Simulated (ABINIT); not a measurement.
# CuPd (Skaergaardite) (Pm-3m) in ABINIT: notebook, part 2 of 2

ABINIT 10.8.3 (patched build). Earlier steps stand in the parts before.

### Step 3. Single point, LDA (cell relaxed)

Contents of run.abi:

```
pp_dirpath "./"
pseudos "Pd.hgh, Cu.hgh"

acell 3*1.0
rprim
     4.7365827711     0.0000000000     0.0000000000
     0.0000000000     4.7365827711     0.0000000000
     0.0000000000     0.0000000000     4.7365827711
ntypat 2
znucl 46 29
natom 2
typat 1 2
xcart
     1.2532458300     1.2532458300     1.2532458300
     0.0000000000     0.0000000000     0.0000000000 Angstrom
chkprim 0
chksymtnons 0
tolsym 1.0e-6

ecut 38.0

kptopt 1
ngkpt 7 7 7
nshiftk 1
shiftk 0.0 0.0 0.0

ixc 7

nband 10
occopt 3
tsmear 0.05 eV

nstep 100
tolvrs 1.0e-10

iomode 3
prtwf 0
prteig 0
prtebands 0
enunit 1
prtden 1
prtvha 1
prtvclmb 1
prtpot 1
prtelf 1
```

Potentials or basis: HGH LDA.

Launch:

```bash
$ abinit run.abi > log 2>&1
```

run.abo:

```text
.Version 10.8.3 of ABINIT
 Symmetries : space group Pm -3 m (#221); Bravais cP (primitive cubic)
================================================================================
 Values of the parameters that define the memory need of the present run
     intxc =       0    ionmov =       0      iscf =       7    lmnmax =       6
     lnmax =       6     mgfft =      30  mpssoang =       3    mqgrid =    3001
     natom =       2  nloc_mem =       1    nspden =       1   nspinor =       1
    nsppol =       1      nsym =      48    n1xccc =       0    ntypat =       2
    occopt =       3   xclevel =       1
       mpw =        1203          nfft =       27000          nkpt =          20
================================================================================
================================================================================

--------------------------------------------------------------------------------
------------- Echo of variables that govern the present computation ------------
--------------------------------------------------------------------------------
 -outvars: echo values of preprocessed input variables --------
            acell      1.0000000000E+00  1.0000000000E+00  1.0000000000E+00 Bohr
              amu      1.06420000E+02  6.35460000E+01
          chkprim           0
      chksymtnons           0
             ecut      3.80000000E+01 Hartree
           enunit           1
              ixc           7
         kptrlatt        7    0    0      0    7    0      0    0    7
          kptrlen      3.31560794E+01
            natom           2
            nband          10
            ngfft          30      30      30
             nkpt          20
            nstep         100
             nsym          48
           ntypat           2
           occopt           3
        prtebands           0
           prteig           0
           prtelf           1
           prtpot           1
         prtvclmb           1
           prtvha           1
            prtwf           0
            rprim      4.7365827711E+00  0.0000000000E+00  0.0000000000E+00
                       0.0000000000E+00  4.7365827711E+00  0.0000000000E+00
                       0.0000000000E+00  0.0000000000E+00  4.7365827711E+00
          spgroup         221
           tolsym      1.00000000E-06
[... 148 lines left out ...]
       0.000000000335      0.000000000335      0.000000000335
 rms dE/dt=  0.0000E+00; max dE/dt=  0.0000E+00; dE/dt below (all hartree)
    1       0.000000000000      0.000000000000      0.000000000000
    2       0.000000000000      0.000000000000      0.000000000000

 cartesian coordinates (angstrom) at end:
    1      1.25324583000000     1.25324583000000     1.25324583000000
    2      0.00000000083927     0.00000000083927     0.00000000083927

 cartesian forces (hartree/bohr) at end:
    1     -0.00000000000000    -0.00000000000000    -0.00000000000000
    2     -0.00000000000000    -0.00000000000000    -0.00000000000000
 frms,max,avg= 0.0000000E+00 0.0000000E+00   0.000E+00  0.000E+00  0.000E+00 h/b

 cartesian forces (eV/Angstrom) at end:
    1     -0.00000000000000    -0.00000000000000    -0.00000000000000
    2     -0.00000000000000    -0.00000000000000    -0.00000000000000
 frms,max,avg= 0.0000000E+00 0.0000000E+00   0.000E+00  0.000E+00  0.000E+00 e/A
 length scales=  1.000000000000  1.000000000000  1.000000000000 bohr
              =  0.529177210544  0.529177210544  0.529177210544 angstroms
 Fermi (or HOMO) energy (eV) =   4.55505   Average Vxc (eV)= -12.98705
 Eigenvalues (   eV  ) for nkpt=  20  k points:
 kpt#   1, nband= 10, wtk=  0.00292, kpt=  0.0000  0.0000  0.0000 (reduced coord)
  -7.76121   -2.42890   -2.42890    3.76980    3.76980    3.76980   19.69124   19.69124
  19.69124   25.95457
 prteigrs : prtvol=0 or 1, do not print more k-points.

--- !EnergyTerms
iteration_state     : {dtset: 1, }
comment             : Components of total free energy in Hartree
kinetic             :  2.54117057992513E+01
hartree             :  3.81044753976009E+00
xc                  : -5.25786276179805E+00
Ewald energy        : -3.19434684720838E+01
psp_core            :  4.32720736692513E+00
local_psp           : -1.01448481772611E+01
non_local_psp       : -1.59922271822039E+01
internal            : -2.97890458874104E+01
'-kT*entropy'       : -1.26907541167790E-04
total_energy        : -2.97891727949516E+01
total_energy_eV     : -8.10604686871698E+02
band_energy         :  1.14141715912238E-02
...

 Cartesian components of stress tensor (hartree/bohr^3)
  sigma(1 1)=  1.02133375E-05  sigma(3 2)=  0.00000000E+00
  sigma(2 2)=  1.02133375E-05  sigma(3 1)=  0.00000000E+00
  sigma(3 3)=  1.02133375E-05  sigma(2 1)=  0.00000000E+00

-Cartesian components of stress tensor (GPa)         [Pressure= -3.0049E-01 GPa]
- sigma(1 1)=  3.00486765E-01  sigma(3 2)=  0.00000000E+00
- sigma(2 2)=  3.00486765E-01  sigma(3 1)=  0.00000000E+00
- sigma(3 3)=  3.00486765E-01  sigma(2 1)=  0.00000000E+00

== END DATASET(S) ==============================================================
================================================================================

 -outvars: echo values of variables after computation  --------
            acell      1.0000000000E+00  1.0000000000E+00  1.0000000000E+00 Bohr
           etotal     -2.9789172795E+01
            fcart     -0.0000000000E+00 -0.0000000000E+00 -0.0000000000E+00
                      -0.0000000000E+00 -0.0000000000E+00 -0.0000000000E+00
            rprim      4.7365827711E+00  0.0000000000E+00  0.0000000000E+00
                       0.0000000000E+00  4.7365827711E+00  0.0000000000E+00
                       0.0000000000E+00  0.0000000000E+00  4.7365827711E+00
           strten      1.0213337547E-05  1.0213337547E-05  1.0213337547E-05
                       0.0000000000E+00  0.0000000000E+00  0.0000000000E+00
           xangst      1.2532458300E+00  1.2532458300E+00  1.2532458300E+00
                       8.3926598687E-10  8.3926598687E-10  8.3926598687E-10
             xred      5.0000000033E-01  5.0000000033E-01  5.0000000033E-01
                       3.3483693596E-10  3.3483693596E-10  3.3483693596E-10
 Calculation completed.
```

What came out:

```
Free energy                                           : -810.6047 eV
Pressure                                              : -0.3 GPa
Band gap on the k mesh                                : none (metal or under the smearing width)
Valence electrons inside the program's atomic spheres : Pd 7.46; Cu 1.07
```

Caveat: HGH potentials are hard and often keep d shells in the core, so these values are rough.
